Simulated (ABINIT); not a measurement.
The system is MnIr.

```
CELL_PARAMETERS angstrom
1.32460 0.76476 4.23986
-1.32460 0.76476 4.23986
0.00000 -1.52951 4.23986
ATOMIC_POSITIONS crystal
Ir 0.00000 0.00000 0.00000
Mn 0.50000 0.50000 0.50000
```

The cell comes from a database or a generator and needn't be the stable form of this composition.

Base run:

```yaml
Program: ABINIT 10.8.3 (patched build)
Functional: LDA
Potentials_or_basis: PseudoDojo NC SR LDA v0.4.1 standard
Cutoff: 1252 eV
k_mesh: 14 × 14 × 14
Occupations: fermi-dirac, width 0.1 eV
Spin: collinear spin, ferromagnetic start
Starting_moments: "[0.6, 4.0] μB"
```

Its results: band gap on the k mesh none (metal or under the smearing width); pressure -16.6 GPa; net moment 0.90 μB per cell; site moments Ir -0.02; Mn +0.88 μB.

Q: The run is repeated on the same cell with these changes: k mesh from 14 × 14 × 14 to 9 × 9 × 9; occupations from fermi-dirac, width 0.1 eV to fermi-dirac, width 0.05 eV. What comes out?

A: Band gap on the k mesh none (metal or under the smearing width); pressure -18.6 GPa; net moment -0.20 μB per cell; site moments Ir +0.01; Mn -0.21 μB.

Caveats: small starting moments can end in a higher magnetic state in this program; so large a pressure means that the cell lies far from this level's equilibrium, or that cutoff or potentials fall short; the moment fell far below its start of 4 μB, so a state of higher moment may lie lower in energy.

Run times: of two timed runs behind this (inputs of 2 atoms), the shorter needed 14 min of wall time and the longer 20 min, on 4 MPI ranks of Intel Xeon 6975P-C (Granite Rapids). For example: LDA single point, 14 min. The hosts were shared, so the times are rough.
